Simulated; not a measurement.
# TlI (Pm-3m): elastic constants with PBEsol+D4

Aim: the elastic constants of TlI with PBEsol+D4.

All numbers are computed with an electronic-structure code; they aren't measurements. Logs are shortened: lines on timing, memory, paths and dates and some standing lists are left out, and cuts for length are marked.

## (1) The crystal as given

The structure is cubic, space group Pm-3m (No. 221). Conventional cell: a = 4.198 Å, b = 4.198 Å, c = 4.198 Å, α = 90.00°, β = 90.00°, γ = 90.00°. Around Tl (site symmetry m-3m) lie 8 I at 3.64 Å. I (site symmetry m-3m) is surrounded by 8 Tl at 3.64 Å.

## (2) Elastic constants, PBEsol+D4

input.yaml reads:

```yaml
crystal:
  lattice: { a: 4.198, b: 4.198, c: 4.198, alpha: 90.0, beta: 90.0, gamma: 90.0 }
  space_group: 221
  setting: { hermann_mauguin: Pm-3m }
  reduce_to_primitive: true
  atoms:
    - { symbol: Tl, position: [0.0, 0.0, 0.0] }
    - { symbol: I, position: [0.5, 0.5, 0.5] }
kpoints:
  mp_grid: { grid: [4, 4, 4] }
scf:
  occupations: { method: fermi_dirac, width: 0.05 }
hamiltonian:
  xc: pbesol
  dispersion: d4
  pseudopotentials: { kind: all_electron, lapw: { basis_error: 0.002 } }
output:
  forces: true
  stress: true
elastic:
  mode: clamped_ion
  stencil: two_point
```

Potentials or basis: all-electron LAPW, scalar-relativistic.

Run with:

```sh
dft run input.yaml --threads 1 --pin off --max-ram 2560MiB --backend cpu --events-out ev --progress --plain --runs-dir out
```

Standard output:

```text
Warning: RAYON_NUM_THREADS=1 ignored (pool sized by the plan → 1); use --threads N
crystal.space_group: 221 is read as Pm-3m: the typed cell holds Tl1I1 (Tl 1a, I 1b). Least distances (Å): Tl–Tl 4.198, Tl–I 3.636, I–I 4.198
crystal.space_group generates its sites in this order, which a site index counts, at these fractional coordinates of the primitive cell where crystal.reduce_to_primitive is true, and else of the cell that is read (crystal.supercell repeats the list replica by replica, and crystal.defects acts on that): 0: Tl [0.000000, 0.000000, 0.000000]; 1: I [0.500000, 0.500000, 0.500000];
LAPW: plane waves up to 5.772 Å⁻¹, error target 2.0e-3 eV per atom; small_component_spin mean_spin; I in spheres of 1.688 Å, 25 of its electrons in bands, Dirac shells []; Tl in spheres of 1.839 Å, 35 of its electrons in bands, Dirac shells [] (how accurate: hamiltonian.pseudopotentials.lapw.basis_error, Limitations)
Engine: dft, x86_64-unknown-linux-gnu
Pseudopotentials: kind: all_electron
Pseudopotential: Tl, LAPW, valence charge 35, lapw/all_electron/scalar/gaussian/Tl, Koelling and Harmon's equation, gaussian nucleus
Pseudopotential: I, LAPW, valence charge 25, lapw/all_electron/scalar/gaussian/I, Koelling and Harmon's equation, gaussian nucleus
Functional definition: PBEsol
  exchange = pbesol_x
  correlation = pbesol_c
Crystal: 2 atoms, lattice volume = 73.982 Å³
Basis set: ecut = 126.91600429401593 eV, 251 PW (Γ), exchange–correlation at level 2
Bands: 36, of which v1, the nominal top of the filled ones, is band 30 counted from 1 (29 counted from 0)
Symmetry: 48 space group operations
Space group: Pm-3m (ITA 221), of the structure as read, at distance tolerance 4.2e-5 Å
k-points: 10 of 64
Non-local potential: Tl, projectors of the file, none
Non-local potential: I, projectors of the file, none
Initial density: superposition of atomic densities (chi_scale 0.1, normalization cell, long waves kept (reshape's long-wave potential 0.00 eV rms))
Initial wavefunctions: plane waves of lowest kinetic energy (no species holds an atomic orbital)
Functional: x = pbesol(κ = 0.804, μ = 0.12345679012345678), c = pbesol(β = 0.046)
iter 1 solved again at ethr=5.29e-4 eV; its pass at ethr=1.00e-1 eV (dr2=3.17e-1 eV) is discarded
SCF iter   1: F=—  HF=-744190.734879 eV  |F-HF|=—  |Δ(HF+E_count)|=         —  Δρ=1.11e-2  dr2=3.17e-1  ethr=5.29e-4  ⟨swp⟩=2.6  Hψ=2215  notcnv=0
preconditioner: auto → Resta (q_TF=auto, 2.635 Å⁻¹)  ε∞=3.1  [insulator: Δε(μ)=1.891 eV  Ē_g=13.450 eV  σ=0.050 eV  W_gap=1.00  n_scr=26 (ndim 8)  ℏωp=19.3 eV  f_vac=0.097  D(μ)=0.00/eV (n_scr^D=0)  ε∞_Penn≈3.1]
SCF iter   2: F=—  HF=-744190.605339 eV  |F-HF|=—  |Δ(HF+E_count)|=   1.30e-1  Δρ=5.42e-3  dr2=7.78e-2  ethr=5.29e-4  ⟨swp⟩=2.1  Hψ=1128  notcnv=0
SCF iter   3: F=—  HF=-744190.591077 eV  |F-HF|=—  |Δ(HF+E_count)|=   1.43e-2  Δρ=2.78e-3  dr2=2.10e-2  ethr=1.30e-4  ⟨swp⟩=2.0  Hψ=1012  notcnv=0
iter 4 solved again at ethr=1.05e-6 eV; its pass at ethr=3.50e-5 eV (dr2=6.29e-4 eV) is discarded
SCF iter   4: F=—  HF=-744190.590069 eV  |F-HF|=—  |Δ(HF+E_count)|=   1.01e-3  Δρ=6.07e-4  dr2=6.29e-4  ethr=1.05e-6  ⟨swp⟩=2.0  Hψ=1811  notcnv=0
SCF iter   5: F=—  HF=-744190.589373 eV  |F-HF|=—  |Δ(HF+E_count)|=   6.96e-4  Δρ=1.96e-4  dr2=3.05e-5  ethr=1.05e-6  ⟨swp⟩=2.1  Hψ=1071  notcnv=0
SCF iter   6: F=—  HF=-744190.589344 eV  |F-HF|=—  |Δ(HF+E_count)|=   2.86e-5  Δρ=8.46e-5  dr2=6.98e-6  ethr=5.08e-8  ⟨swp⟩=2.9  Hψ=1088  notcnv=0
SCF iter   7: F=—  HF=-744190.589346 eV  |F-HF|=—  |Δ(HF+E_count)|=   1.62e-6  Δρ=3.47e-5  dr2=1.28e-6  ethr=1.16e-8  ⟨swp⟩=3.0  Hψ=1093  notcnv=0
SCF iter   8: F=—  HF=-744190.589347 eV  |F-HF|=—  |Δ(HF+E_count)|=   9.40e-7  Δρ=8.31e-6  dr2=9.26e-8  ethr=2.13e-9  ⟨swp⟩=3.0  Hψ=1096  notcnv=0
SCF iter   9: F=—  HF=-744190.589347 eV  |F-HF|=—  |Δ(HF+E_count)|=   3.22e-8  Δρ=2.20e-6  dr2=5.45e-9  ethr=1.54e-10  ⟨swp⟩=3.0  Hψ=1097  notcnv=0
SCF iter  10: F=—  HF=-744190.589347 eV  |F-HF|=—  |Δ(HF+E_count)|=   1.28e-9  Δρ=6.88e-7  dr2=6.27e-10  ethr=9.09e-12  ⟨swp⟩=2.7  Hψ=1078  notcnv=0
SCF iter  11: F=—  HF=-744190.589347 eV  |F-HF|=—  |Δ(HF+E_count)|=  9.31e-10  Δρ=7.19e-8  dr2=8.70e-12  ethr=3.95e-12 (applied; sched 1.05e-12)  ⟨swp⟩=2.1  Hψ=1071  notcnv=0
SCF iter  12: F=—  HF=-744190.589347 eV  |F-HF|=—  |Δ(HF+E_count)|=  2.33e-10  Δρ=2.61e-8  dr2=4.52e-13  ethr=3.91e-12 (applied; sched 1.00e-12)  ⟨swp⟩=2.0  Hψ=1070  notcnv=0
SCF iter  13: F=—  HF=-744190.589347 eV  |F-HF|=—  |Δ(HF+E_count)|=   1.51e-9  Δρ=1.21e-8  dr2=9.06e-14  ethr=3.91e-12 (applied; sched 1.00e-12)  ⟨swp⟩=2.0  Hψ=1070  notcnv=0
SCF iter  14: F=-744190.589347 eV  HF=-744190.589347 eV  |F-HF|=2.33e-10  |Δ(HF+E_count)|=  5.82e-10  Δρ=6.69e-9  dr2=1.87e-14  ethr=3.91e-12 (applied; sched 1.00e-12)  ⟨swp⟩=2.0  Hψ=1070  notcnv=0
[... 58 lines left out ...]
SCF iter   6: F=—  HF=-744190.589341 eV  |F-HF|=—  |Δ(HF+E_count)|=  6.98e-10  Δρ=3.28e-8  dr2=7.17e-13  ethr=3.91e-12 (applied; sched 1.00e-12)  ⟨swp⟩=2.0  Hψ=2247  notcnv=0
SCF iter   7: F=-744190.589341 eV  HF=-744190.589341 eV  |F-HF|=5.82e-10  |Δ(HF+E_count)|=  4.66e-10  Δρ=5.18e-9  dr2=2.21e-14  ethr=3.91e-12 (applied; sched 1.00e-12)  ⟨swp⟩=2.0  Hψ=2247  notcnv=0
SCF 5 converged in 7 iterations: F = -744190.589341 eV  dr2 = 2.21e-14
SCF converged after 14 iterations
Free energy (F): -744190.589347 eV
Harris-Foulkes:  -744190.589347 eV  (|F-HF|=2.33e-10)
Internal energy: -744190.589347 eV  (E = F + TS)
E sigma→0 (E₀):  -744190.589347 eV
Entropy (-TS):   -0.000000 eV (-0.000 meV/atom)
Fermi energy:    9.720150 eV
--- Per-component energies (eV) ---
  E_band       = -3309.679399
  E_kinetic    = 837156.146654
  E_xc         = -15065.155412
  E_electrostatic = -1566281.168446  (all electrons and nuclei)
  E_disp       = -0.412143  (pairwise vdW)
  E_smearing   = -0.000000  (= −TS)
  E_closure    = 0.000000  (closes the sum)
  E_atoms      = -744184.714090  (free atoms, spherical and without spin; not in F)
  Σ components = -744190.589347   (vs F -744190.589347, Δ=0.00e0)
  Basis errors (estimates in eV, not in F): energy 5.8e-4 per atom: plane waves 5.6e-4 (3.0e-4 summed), levels above the bands 4.2e-72, relativity 6.3e-8, radial functions 2.0e-5, core shells 4.6e-10; eigenvalues (radial functions only) 3.0e-4; not estimated: angular momenta, meshes, grids; target (lapw.basis_error) 2.0e-3; muffin-tin radii I 1.688 Å, Tl 1.839 Å
--- Forces (eV/Å), atoms counted from 1 ---
  atom   1  Tl     0.00000000    -0.00000000    -0.00000000
  atom   2  I      0.00000000     0.00000000     0.00000000
  max |Σ_I F_I| component: 1.38e-30 eV/Å
--- Stress (GPa, compression-positive) ---
        0.383830       0.000000       0.000000
        0.000000       0.383830       0.000000
        0.000000       0.000000       0.383830
  P = ⅓ Tr σ = 0.3838 GPa (3.838 kbar)
--- Band table (eV; the first three rows and the last of 10) ---
  k-point 0: bands = ["-164.6912", "-116.5142", "-111.7555", "-111.7555", "-111.7555", "-99.8404", "-99.8404", "-99.8404", "-99.8393", "-99.8393", "-99.8393", "-99.8380", "-61.7018", "-61.7018", "-61.7018", "-34.6696", "-34.6696", "-34.6696", "-34.6694", "-34.6694", "-2.8188", "-1.2836", "-1.2836", "-1.1748", "-1.1748", "-1.1748", "4.4649", "7.9896", "7.9896", "7.9896", "14.6589", "14.6589", "15.4188", "15.4188", "15.4188", "18.9225"]
  k-point 1: bands = ["-164.6912", "-116.5142", "-111.7555", "-111.7555", "-111.7555", "-99.8404", "-99.8404", "-99.8404", "-99.8393", "-99.8393", "-99.8393", "-99.8380", "-61.7019", "-61.7018", "-61.7018", "-34.6696", "-34.6696", "-34.6696", "-34.6694", "-34.6690", "-2.6496", "-1.2804", "-1.2402", "-1.1949", "-1.1949", "-1.1731", "3.9036", "8.2047", "8.2731", "8.2731", "12.6920", "14.5082", "14.5082", "15.0138", "17.1188", "19.2280"]
  k-point 2: bands = ["-164.6912", "-116.5142", "-111.7555", "-111.7555", "-111.7555", "-99.8404", "-99.8404", "-99.8404", "-99.8393", "-99.8393", "-99.8393", "-99.8380", "-61.7020", "-61.7018", "-61.7018", "-34.6697", "-34.6697", "-34.6696", "-34.6693", "-34.6687", "-2.4587", "-1.2772", "-1.2148", "-1.2148", "-1.1986", "-1.1715", "3.3424", "8.6136", "8.6136", "8.9206", "10.7739", "13.6389", "13.6389", "15.6099", "17.7024", "21.0066"]
  k-point 9: bands = ["-164.6912", "-116.5142", "-111.7555", "-111.7555", "-111.7555", "-99.8404", "-99.8404", "-99.8404", "-99.8393", "-99.8393", "-99.8393", "-99.8380", "-61.7019", "-61.7019", "-61.7019", "-34.6699", "-34.6699", "-34.6699", "-34.6683", "-34.6683", "-2.0140", "-1.2633", "-1.2633", "-1.2633", "-1.1338", "-1.1338", "5.5329", "7.1952", "7.1952", "7.1952", "10.5108", "10.5108", "10.5108", "21.5731", "21.5731", "21.5731"]
--- Elastic constants: 2 strain directions × 2 members + reference (group order 48) ---
  dense FFT box of the reference and of every strained cell: 16×16×16
  strains applied: 11, 23; error gains: componentwise 1.00 (the most a stress slope's error grows in a printed constant), spectral 1.73 (1 for all six strains in a standard setting)
  pairwise dispersion correction: d4 (s6 = 1.0, s8 = 1.71885698, s9 = 1.0, a1 = 0.47901421, a2_bohr = 5.96771589), with the weights of each atom's references fixed at the reference crystal's, and the forces and stress that the weights' published response gives there kept as a pressure on the atom's counted neighbours (hamiltonian.dispersion)
  C = ∂σ_k/∂η_j (tension-positive GPa; Voigt order 11 22 33 23 13 12):
        34.309      8.812      8.812     -0.000     -0.000     -0.000
         8.812     34.309      8.812     -0.000     -0.000     -0.000
         8.812      8.812     34.309     -0.000     -0.000     -0.000
         0.000     -0.000     -0.000      5.691      0.000      0.000
        -0.000      0.000      0.000      0.000      5.691     -0.000
        -0.000      0.000      0.000      0.000      0.000      5.691
  reference stress σ⁰ (GPa):     -0.384     -0.384     -0.384     -0.000     -0.000     -0.000
  no Pulay correction (none for the plane-wave cutoff is built on LAPW): the batch's stresses and constants are at fixed plane waves
  C* (energy form; C + prestress term) asymmetry max|C*_kj − C*_jk| = 8.447e-15 GPa — a small one proves nothing (zero by symmetry where the batch's group is 432, −43m or m−3m); a large one is finite-difference/SCF noise where every solve meets its electron count
  moduli (Voigt/Reuss/Hill, GPa): K = 17.31/17.31/17.31   G = 8.51/7.31/7.91   E = 20.60   ν = 0.302
  mechanically stable: yes (min eigenvalue of sym C = 5.69 GPa)
  where every solve meets its electron count the energy-path curvature estimates C_jj along a normal strain and C_jj − ¼(σ⁰_aa + σ⁰_bb) along a shear (ab), closely only under elastic.basis: deformed
  strain η (Voigt 11):  stress-route row diagonal C_11 = 34.31 GPa, energy-path curvature d²(F+E_count)/dδ²/Ω₀ = 34.31 GPa
         δ    σ_11 (GPa)             F (eV)   n_scf  n_hpsi   n_pw
    -2.000e-3      -0.4529     -744190.5889604       9   22584    280
     2.000e-3      -0.3156     -744190.5896697       9   22586    280
  strain η (Voigt 23):  stress-route row diagonal C_44 = 5.69 GPa, energy-path curvature d²(F+E_count)/dδ²/Ω₀ = 5.88 GPa
         δ    σ_23 (GPa)             F (eV)   n_scf  n_hpsi   n_pw
    -2.000e-3      -0.0114     -744190.5893413       8   24320    280
     2.000e-3       0.0114     -744190.5893413       7   22029    280
```

Run time: 30 s. Hardware: 1 thread of Intel Xeon Platinum 8488C (Sapphire Rapids), shared host; peak memory 0.3 GiB.

What came out:

* Free energy: -744190.5893 eV
* Pressure: 0.4 GPa
* Band gap on the k mesh: 1.59 eV, indirect (least direct gap 1.85 eV)

Levels at points of the mesh, in eV from the valence-band top:
```
              k point  band 28  band 29  band 30  band 31  band 32  band 33
   (0.00, 0.00, 0.00)    -0.93    -0.93    -0.93     5.74     5.74     6.50
  (0.00, 0.00, -0.50)    -0.31    -0.31     0.00     1.85     4.72     4.72
 (0.00, -0.50, -0.50)    -2.79    -2.79    -0.15     4.77     4.77     6.06
(-0.50, -0.50, -0.50)    -1.73    -1.73    -1.73     1.59     1.59     1.59
```

Caveat: this version of the program is known to err on some quantities of such runs, which are left out of the summary and shouldn't be taken from the log; spin-orbit coupling is left out, which as a rule narrows the gap of such compounds by several tenths of an eV.
